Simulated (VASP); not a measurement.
The system is BaC2.

```xyz
3
Lattice="-2.2035 2.2035 3.6345 2.2035 -2.2035 3.6345 2.2035 2.2035 -3.6345" Properties=species:S:1:pos:R:3 pbc="T T T"
Ba    0.0000    0.0000    0.0000
C     0.0000    0.0000    3.0020
C     0.0000    0.0000    4.2670
```

The cell comes from a database or a generator and needn't be the stable form of this composition.

Program: VASP 6.6.1. Alike in all runs: no spin polarisation; cell as given; k mesh 8 × 8 × 8; cutoff (eV) 520; smearing gaussian 0.02 eV.

Problem. Order these runs on this cell by their band gap on the k mesh, lowest first.
A. level r2SCAN; potentials or basis VASP PAW PBE potentials, release 64 (Ba_sv, C)
B. level LDA; potentials or basis VASP PAW LDA potentials, release 64 (Ba_sv, C)
C. level PBE; potentials or basis VASP PAW PBE potentials, release 64 (Ba_sv, C)

Solution. B (1.45 eV), C (1.63 eV), A (1.94 eV).

Caveats: spin-orbit coupling is left out, which moves the levels of the heavy elements.

A k mesh can miss the band edges.

Timing: 3 timed runs behind this (inputs of 3 atoms) took 52 s to 4.6 min of wall time each, on one MPI rank of Intel Xeon 6975P-C (Granite Rapids). Among them: LDA band structure, 52 s; r2SCAN band structure, 3.9 min. This isn't a like-for-like benchmark. The hosts were shared, so the times are rough.
